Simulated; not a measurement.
AlIr under changes of volume

One of the cells (13.427 Å³/atom); the others are scaled copies at fixed shape and fractional positions:

```xyz
2
Lattice="2.9946 0.0000 0.0000 0.0000 2.9946 0.0000 0.0000 0.0000 2.9946" Properties=species:S:1:pos:R:3 pbc="T T T"
Ir    1.4973    1.4973    1.4973
Al    0.0000    0.0000    0.0000
```

The cell comes from a database or a generator and needn't be the stable form of this composition.

* Program: an electronic-structure code
* Functional: HSE06
* Potentials or basis: built-in PAW
* Cutoff: 420 eV (not typed: the program's choice for these potentials)
* k mesh: 6 × 6 × 6
* Occupations: fermi-dirac, width 0.05 eV
* Spin: no spin polarisation

```csv
volume (Å³/atom),energy over the lowest point (meV/atom),pressure (GPa)
12.621,31.94,15.6
12.890,?,?
13.158,1.07,3.3
13.427,0.00,-1.9
13.695,7.22,-6.6
13.964,21.87,-10.8
14.232,43.14,-14.5
```

Question: What does the run at 12.890 Å³/atom give?

Answer: Energy over the lowest point 11.35 meV/atom; pressure 9.1 GPa.

Worked out: A Birch-Murnaghan fit of order 3 (a polynomial in V^(-2/3)) to the other rows has its minimum at 13.32 Å³/atom with B0 = V·E''(V) = 255 GPa and B' = 4.4. It gives 11.33 meV/atom at 12.890 Å³/atom, against the run's 11.35, and -dE/dV = 9.1 GPa, against 9.1.

Energies are extrapolated to zero smearing.

Caveats: the PAW data sets come from PBE, with cores solved anew for the run's functional, which leaves a small shift of forces and pressure; the thresholds are loose for stress.

Cost: 7 timed runs behind this (HSE06 single point; inputs of 2 atoms) took 13 to 19 s of wall time each (median 16 s), on one NVIDIA H100 GPU, with 2 threads of AMD EPYC 7R13 (Zen 3). The hosts were shared, and the program was a development build.
